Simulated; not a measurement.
# EuAl2Ge2 (P-3m1): relaxation of cell and atoms with PBEsol

Aim: the relaxation of cell and atoms of EuAl2Ge2 with PBEsol.

Everything below comes from runs of the program. Logs are shortened: lines on timing, memory, paths and dates and some standing lists are left out, and cuts for length are marked.

### 1 The structure

Symmetry: P-3m1, No. 164, trigonal system. The conventional cell has a = 4.214 Å, b = 4.214 Å, c = 7.320 Å, α = 90.00°, β = 90.00°, γ = 120.00°. Around Eu (site symmetry -3m) lie 6 Ge at 3.13 Å and 6 Al at 3.60 Å. Ge (site symmetry 3m) is surrounded by 4 Al at 2.53 to 2.71 Å. Around Al (site symmetry 3m) lie 4 Ge at 2.53 to 2.71 Å.

### 2 Relaxation of cell and atoms, PBEsol, collinear spin, ferromagnetic start

Input file input.yaml:

```yaml
crystal:
  lattice:
    - [4.214, 0.0, 0.0]
    - [-2.107, 3.6494310515, 0.0]
    - [0.0, 0.0, 7.32]
  atoms:
    - { symbol: Eu, position: [0.0, 0.0, 0.0], spin: 7.0 }
    - { symbol: Ge, position: [0.6666666667, 0.3333333333, 0.7316] }
    - { symbol: Ge, position: [0.3333333333, 0.6666666667, 0.2684] }
    - { symbol: Al, position: [0.6666666667, 0.3333333333, 0.3617] }
    - { symbol: Al, position: [0.3333333333, 0.6666666667, 0.6383] }
hamiltonian:
  xc: pbesol
  pseudopotentials: { kind: paw }
magnetization:
  spin_polarized: true
kpoints:
  mp_grid: { grid: [7, 7, 4] }
scf:
  occupations: { method: fermi_dirac, width: 0.05 }
output:
  forces: true
  stress: true
  eigenvalues: true
  write_density: true
  write_potential: true
  elf: true
  volumetric_format: npy
relax:
  f_tol: 0.01
  max_steps: 40
  cell: { stress_tol: 0.05 }
```

Potentials or basis: built-in PAW.

Started as:

```console
$ dft run input.yaml --threads 2 --pin off --max-ram 5632MiB --backend cpu --events-out ev --progress --plain --runs-dir out
```

Output:

```text
Warning: RAYON_NUM_THREADS=2 ignored (pool sized by the plan → 2); use --threads N
Engine: dft, x86_64-unknown-linux-gnu
Pseudopotentials: kind: paw
Pseudopotential: Eu, paw, valence charge 17, recommended cutoff 420 eV (normal), Eu.paw
Pseudopotential: Ge, paw, valence charge 14, recommended cutoff 420 eV (normal), Ge.paw
Pseudopotential: Al, paw, valence charge 3, recommended cutoff 420 eV (normal), Al.paw
Functional definition: PBEsol
  exchange = pbesol_x
  correlation = pbesol_c
Crystal: 5 atoms, lattice volume = 112.572 Å³
Basis set: ecut = 420 eV, 2203 PW (Γ), exchange–correlation on 60×60×100 points (8 copies of the dense FFT grid, shifted against one another)
Bands: 35, of which v1, the nominal top of the filled ones, is band 26 counted from 1 (25 counted from 0)
Symmetry: 12 space group operations
Space group: P-3m1 (ITA 164), of the structure as read, at distance tolerance 4.8e-5 Å
Magnetic group: BNS 164.85 (UNI 1315), of the structure as read, at distance tolerance 4.8e-5 Å
k-points: 28 of 196
Non-local potential: Eu, projectors of the file, l = 0: 3, l = 1: 2, l = 2: 2, l = 3: 3
Non-local potential: Ge, projectors of the file, l = 0: 2, l = 1: 2, l = 2: 3, l = 3: 1
Non-local potential: Al, projectors of the file, l = 0: 2, l = 1: 2, l = 2: 1
PAW form: soft (Blöchl's): semilocal exchange-correlation on the pseudo side does not see the compensation charge
PAW frozen core: Eu, regenerated for the run's functional, and the local potential with it (the file was generated under x = pbe(κ = 0.804, μ = 0.2195149727645171), c = pbe(β = 0.06672455060314922))
PAW frozen core: Ge, regenerated for the run's functional, and the local potential with it (the file was generated under x = pbe(κ = 0.804, μ = 0.2195149727645171), c = pbe(β = 0.06672455060314922))
PAW frozen core: Al, regenerated for the run's functional, and the local potential with it (the file was generated under x = pbe(κ = 0.804, μ = 0.2195149727645171), c = pbe(β = 0.06672455060314922))
PAW one-centre angular grid: Eu, 590 points (default); XC on 64 Gauss nodes
PAW one-centre angular grid: Ge, 590 points (default); XC on 64 Gauss nodes
PAW one-centre angular grid: Al, 110 points (default); XC on 64 Gauss nodes
Initial density: superposition of atomic densities (chi_scale 0.1, normalization cell)
Starting moments: Σ|m| = 7 μB on 1 of 5 sites
Initial wavefunctions: pseudopotential atomic-orbital guess
Functional: x = pbesol(κ = 0.804, μ = 0.12345679012345678), c = pbesol(β = 0.046)
iter 1 solved again at ethr=2.98e-3 eV; its pass at ethr=3.10e-3 eV (dr2=1.52e0 eV) is discarded
SCF iter   1: F=—  HF=-18222.393963 eV  |F-HF|=—  |Δ(HF+E_count)|=         —  Δρ=2.65e-2 (↑2.65e-2 ↓1.92e-2)  dr2=1.52e0  dr2_m=2.97e-1  M=6.767 μB ∫|m|=6.917 μB  β_m=0.30  ethr=2.98e-3  ⟨swp⟩=1.0  Hψ=10841  notcnv=0
Mixer restart at iter 1: flushing history
preconditioner: auto → Kerker (q_TF=auto, 2.391 Å⁻¹)  [metal: Δε(μ)=0.006 eV  Ē_g=16.964 eV  σ=0.050 eV  W_gap=0.03  n_scr=22 (ndim 8)  ℏωp=24.5 eV  f_vac=0.000  D(μ)=5.56/eV (n_scr^D=42)]
spin=Collinear: Kerker preconditioning applied to the charge; magnetization (m = ρ↑ − ρ↓) channel mixes plain (no charge-response kernel on spin).
SCF iter   2: F=—  HF=-18222.489320 eV  |F-HF|=—  |Δ(HF+E_count)|=         —  Δρ=1.84e-2 (↑1.84e-2 ↓1.46e-2)  dr2=9.62e-1  dr2_m=1.34e-1  M=6.770 μB ∫|m|=6.925 μB  β_m=0.30  ethr=2.98e-3  ⟨swp⟩=2.2  Hψ=2508  notcnv=0
Mixer restart at iter 2: flushing history
SCF iter   3: F=—  HF=-18222.537547 eV  |F-HF|=—  |Δ(HF+E_count)|=   4.82e-2  Δρ=1.46e-2 (↑1.46e-2 ↓1.12e-2)  dr2=6.41e-1  dr2_m=7.74e-2  M=6.782 μB ∫|m|=6.947 μB  β_m=0.59  ethr=1.89e-3  ⟨swp⟩=1.8  Hψ=2550  notcnv=0
SCF iter   4: F=—  HF=-18222.700951 eV  |F-HF|=—  |Δ(HF+E_count)|=   1.63e-1  Δρ=5.44e-3 (↑5.44e-3 ↓1.83e-3)  dr2=9.30e-2  dr2_m=5.37e-3  M=6.837 μB ∫|m|=7.049 μB  β_m=0.82  ethr=1.26e-3  ⟨swp⟩=3.2  Hψ=3771  notcnv=0  defer=21
SCF iter   5: F=—  HF=-18222.760951 eV  |F-HF|=—  |Δ(HF+E_count)|=   6.00e-2  Δρ=1.39e-3 (↑1.39e-3 ↓1.15e-3)  dr2=1.70e-2  dr2_m=3.22e-4  M=6.859 μB ∫|m|=7.075 μB  β_m=0.88  ethr=1.82e-4  ⟨swp⟩=3.5  Hψ=4807  notcnv=0  defer=73
SCF iter   6: F=—  HF=-18222.758703 eV  |F-HF|=—  |Δ(HF+E_count)|=   2.25e-3  Δρ=1.57e-3 (↑1.57e-3 ↓5.06e-4)  dr2=6.77e-3  dr2_m=6.39e-4  M=6.876 μB ∫|m|=7.093 μB  β_m=0.83  ethr=3.34e-5  ⟨swp⟩=2.6  Hψ=3368  notcnv=0  defer=80
[... 72 lines left out ...]
SCF iter   7: F=—  HF=-18222.872488 eV  |F-HF|=—  |Δ(HF+E_count)|=   1.34e-8  Δρ=1.06e-6 (↑1.06e-6 ↓1.51e-7)  dr2=1.70e-9  dr2_m=2.91e-10  M=6.828 μB ∫|m|=7.029 μB  β_m=0.92  ethr=8.93e-12  ⟨swp⟩=2.0  Hψ=3395  notcnv=0
SCF iter   8: F=—  HF=-18222.872488 eV  |F-HF|=—  |Δ(HF+E_count)|=   2.21e-9  Δρ=1.84e-7 (↑1.84e-7 ↓4.98e-8)  dr2=5.90e-11  dr2_m=7.20e-12  M=6.828 μB ∫|m|=7.029 μB  β_m=0.96  ethr=3.34e-12  ⟨swp⟩=2.0  Hψ=3401  notcnv=0
SCF iter   9: F=—  HF=-18222.872488 eV  |F-HF|=—  |Δ(HF+E_count)|=  2.18e-11  Δρ=4.43e-8 (↑4.43e-8 ↓2.01e-8)  dr2=4.09e-12  dr2_m=5.06e-13  M=6.828 μB ∫|m|=7.029 μB  β_m=0.98  ethr=1.00e-12  ⟨swp⟩=2.0  Hψ=2234  notcnv=0
SCF iter  10: F=-18222.872488 eV  HF=-18222.872488 eV  |F-HF|=3.64e-12  |Δ(HF+E_count)|=  3.64e-12  Δρ=1.87e-8 (↑1.87e-8 ↓5.80e-9)  dr2=9.55e-13  dr2_m=8.30e-14  M=6.828 μB ∫|m|=7.029 μB  ethr=1.00e-12  ⟨swp⟩=4.8  Hψ=8521  notcnv=0
SCF 5 converged in 10 iterations: F = -18222.872488 eV  dr2 = 9.55e-13
relax step   5: F+E_penalty+E_count = -18222.87248757 eV  Δ(F+E_penalty+E_count) = +1.460e-3 eV  max|allowed force component| = 3.031e-3 eV/Å  Δτ_max = 0.0000 Å  P = -0.009 GPa  Ω = 106.888 Å³  stress off target by 1.25e-2 GPa  SCF on the basis re-selected at this cell (its energy is not comparable with the rows above)  (10 SCF iters)
basis re-selected at this cell: Δ(F+E_penalty+E_count) = +1.460e-3 eV, ΔP = -0.010 GPa vs the last step (what re-selecting the basis moved, of the pressure what is left beyond the Pulay correction that the steps carried, after the strain that the cell walked since its last selection, with what the two solves' SCF thresholds leave and, on support functions, any second-order correction that the steps lacked; it is no measure of the basis error at this ecutwfc). The dense FFT grid was sized anew with the basis: this SCF ran on 30×30×48 points, the steps before it on 30×30×50, so part of this shift can come from that change (see relax.cell in the input reference). This SCF's stress stands 1.25e-2 GPa from its target on what of the cell is left free (relax.cell.stress_tol is 5.00e-2 GPa) and its largest allowed force component is 3.03e-3 eV/Å (relax.f_tol is 1.00e-2 eV/Å): within both
SCF converged after 10 iterations
Magnetization: 6.8278 μB (28.9139 up, 22.0861 down)
Absolute magnetization: 7.0295 μB (∫|ρ↑−ρ↓|, with the PAW one-centre terms)
Spin contamination: 0.0666 ħ² per cell (⟨S²⟩ above its minimum at these occupations)
Per-site moments (μB) at R_I (Å): [(6.660387039213123, 1.2495996561617664), (-0.025549336421648014, 1.0484721818383167), (-0.02554933642164823, 1.0484721818383167), (-0.006114699960965279, 1.0484721818383167), (-0.006114699960965573, 1.0484721818383167)]
Free energy (F): -18222.872488 eV
Harris-Foulkes:  -18222.872488 eV  (|F-HF|=3.64e-12)
Internal energy: -18222.848949 eV  (E = F + TS)
E sigma→0 (E₀):  -18222.860718 eV
Entropy (-TS):   -0.023539 eV (-4.708 meV/atom)
Fermi energy:    9.582137 eV
--- Per-component energies (eV) ---
  E_band       = -258.277261
  E_kinetic    = 628.007910
  E_local      = -7354.532812  (includes V_loc(G=0)·N_el)
  E_nonlocal   = 1326.890435
  E_hartree    = 3193.737761
  E_xc         = -408.745084
  E_vxc        = -395.491673  (∫ρ·V_xc dr)
  E_paw        = -11149.718508  (= ΣΔE_a)
  E_vpaw       = -850.627196  (= ΣTr[D̂ρ^β])
  E_aug_tail   = 0.000605  (compensation charges beyond the density's cutoff)
  E_ewald      = -4460.950238
  E_core_change = 2.460982  (= ΣΔE_core)
  E_smearing   = -0.023539  (= −TS)
  E_closure    = -0.000000  (closes the sum)
  Σ components = -18222.872488   (vs F -18222.872488, Δ=0.00e0)
--- Forces (eV/Å), atoms counted from 1 ---
  atom   1  Eu     0.00000000    -0.00000000     0.00000000
  atom   2  Ge    -0.00000000     0.00000000     0.00303113
  atom   3  Ge     0.00000000    -0.00000000    -0.00303113
  atom   4  Al    -0.00000000     0.00000000    -0.00136910
  atom   5  Al     0.00000000    -0.00000000     0.00136910
  max |Σ_I F_I| component: 3.70e-17 eV/Å
--- Stress (GPa, compression-positive) ---
       -0.012512       0.000000      -0.000000
        0.000000      -0.012512       0.000000
       -0.000000       0.000000      -0.001822
  P = ⅓ Tr σ = -0.0089 GPa (-0.089 kbar)
--- Band table (eV; the first three rows and the last of 56) ---
  k-point 0 ↑: bands = ["-31.5437", "-14.4043", "-14.4043", "-14.4021", "-14.4021", "-14.3902", "-14.3901", "-14.3755", "-14.3755", "-14.3743", "-14.3743", "-10.4099", "-10.2175", "-10.2175", "-1.5039", "0.6605", "4.2198", "7.8193", "7.8193", "8.8596", "8.8770", "8.8770", "9.0910", "9.2593", "9.2593", "9.3568", "9.5844", "10.2279", "10.2279", "10.6154", "10.8328", "11.2225", "11.2225", "11.5858", "11.8930"]
  k-point 1 ↑: bands = ["-31.5437", "-14.4057", "-14.4057", "-14.4008", "-14.4008", "-14.3902", "-14.3900", "-14.3755", "-14.3755", "-14.3744", "-14.3744", "-10.4109", "-10.2175", "-10.2175", "-1.3512", "0.2797", "4.8890", "7.9591", "7.9591", "8.2666", "8.7758", "8.7758", "9.0376", "9.2650", "9.2650", "9.3568", "9.3818", "9.7566", "9.7566", "9.7815", "11.0992", "11.0992", "11.2933", "12.4668", "12.4668"]
  k-point 2 ↑: bands = ["-31.5438", "-14.4065", "-14.4065", "-14.4000", "-14.4000", "-14.3903", "-14.3900", "-14.3754", "-14.3754", "-14.3745", "-14.3745", "-10.4119", "-10.2175", "-10.2175", "-1.1245", "-0.1328", "5.9990", "6.9593", "8.2344", "8.2344", "8.5068", "8.5068", "9.1114", "9.2705", "9.2705", "9.3348", "9.3567", "9.4925", "9.4925", "9.6220", "10.9124", "10.9124", "11.3334", "13.2144", "13.6566"]
  k-point 27 ↓: bands = ["-28.5408", "-14.4101", "-14.4080", "-14.4080", "-14.4033", "-14.3933", "-14.3930", "-14.3817", "-14.3812", "-14.3804", "-14.3798", "-8.2233", "-8.1432", "-8.1318", "0.4436", "1.0120", "4.0209", "4.4138", "5.7339", "6.7276", "7.4520", "8.0814", "10.9553", "11.0075", "12.8114", "13.0173", "13.1765", "13.7150", "13.8699", "13.8793", "13.9392", "14.0274", "14.2446", "14.3358", "14.4600"]
--- Relaxed structure (4 steps of the walk, 4 accepted, 1 SCFs on fresh bases) ---
  F+E_penalty+E_count = -18222.87248757 eV   max|allowed force component| = 3.031e-3 eV/Å   (the final SCF, on the basis selected at the relaxed cell)
  cell:  # Å, volume = 106.8881 Å³
    - [4.211676534673582, 0.0, 2.2411116596939554e-34]
    - [-2.105838267336791, 3.6474188715501334, -1.1205558298469777e-34]
    - [3.892960927638062e-34, 0.0, 6.958071520499362]
  atoms:
    - { symbol: Eu, position: [-1.9899414186927917e-35, -1.847070052889679e-35, -2.3698408141759656e-20] }
    - { symbol: Ge, position: [0.6666666666666666, 0.3333333333333333, 0.7403466797406949] }
    - { symbol: Ge, position: [0.3333333333333333, 0.6666666666666666, 0.25965332025930504] }
    - { symbol: Al, position: [0.6666666666666666, 0.3333333333333333, 0.3660198815403044] }
    - { symbol: Al, position: [0.3333333333333333, 0.6666666666666666, 0.6339801184596953] }
```

It took 79 s on 2 threads of Intel Xeon Platinum 8375C at 2.90GHz (Ice Lake), shared host; peak memory 0.58 GiB.

Results:

```
Free energy                            : -18222.8725 eV
Relaxed volume                         : 21.38 Å³/atom
Relaxed cell                           : a = 4.212 Å, b = 4.212 Å, c = 6.958 Å, α = 90.00°, β = 90.00°, γ = 120.00°
Space group after relaxing (to 0.05 Å) : P-3m1 (No. 164)
Energy gained by relaxing              : 22.3 meV/atom
Ionic steps                            : 5
Pressure after relaxing                : 0.0 GPa
Largest force after relaxing           : 0.003 eV/Å
Band gap on the k mesh                 : none (metal or under the smearing width)
Net moment                             : 6.83 μB per cell
Absolute moment                        : 7.03 μB per cell
Site moments                           : Eu +6.66; Ge -0.03; Al -0.01 μB
```

Forces on the atoms (eV/Å):
```
Eu   0.000  0.000  0.000
Ge   0.000  0.000  0.003
Ge   0.000  0.000 -0.003
Al   0.000  0.000 -0.001
Al   0.000  0.000  0.001
```

Step by step:
| step | energy change (eV) | largest force (eV/Å) | volume (Å³) |
| --- | --- | --- | --- |
| 1 | 0.0000 | 0.3068 | 112.57 |
| 2 | -0.1098 | 0.0211 | 105.73 |
| 3 | -0.1128 | 0.0147 | 107.00 |
| 4 | -0.1130 | 0.0030 | 106.89 |
| 5 | -0.1115 | 0.0030 | 106.89 |

Final structure:
```cif
data_structure
_symmetry_space_group_name_H-M 'P 1'
_symmetry_Int_Tables_number 1
_cell_length_a 4.2117
_cell_length_b 4.2117
_cell_length_c 6.9581
_cell_angle_alpha 90.000
_cell_angle_beta 90.000
_cell_angle_gamma 120.000
_cell_volume 106.89
loop_
_atom_site_label
_atom_site_type_symbol
_atom_site_fract_x
_atom_site_fract_y
_atom_site_fract_z
_atom_site_occupancy
Eu1 Eu 0.00000 0.00000 0.00000 1
Ge1 Ge 0.66667 0.33333 0.74035 1
Ge2 Ge 0.33333 0.66667 0.25965 1
Al1 Al 0.66667 0.33333 0.36602 1
Al2 Al 0.33333 0.66667 0.63398 1
```

Caveat: the plane-wave basis is chosen anew once the cell has moved, so the energies of steps on either side of that aren't comparable; spin-orbit coupling is left out, which moves the levels of the heavy elements; without U or exact exchange the f levels are misplaced, which can close gaps and shift moments and volumes; the PAW data sets come from PBE, with cores solved anew for the run's functional, which leaves a small shift of forces and pressure. The state reached can hang on the start; a lower one may exist.

### 3 For comparison

An earlier run on the cell as given: functional PBEsol; potentials or basis built-in PAW; cutoff 420 eV (not typed: the program's choice for these potentials); k mesh 7 × 7 × 4; occupations fermi-dirac, width 0.05 eV; collinear spin, ferromagnetic start; starting moments [7.0, 0.0, 0.0, 0.0, 0.0] μB.

* Pressure: -2.4 GPa
* Largest force: 0.307 eV/Å
* Band gap on the k mesh: none (metal or under the smearing width)
* Net moment: 6.87 μB per cell
* Absolute moment: 7.08 μB per cell
* Site moments: Eu +6.72; Ge -0.03; Al -0.01 μB
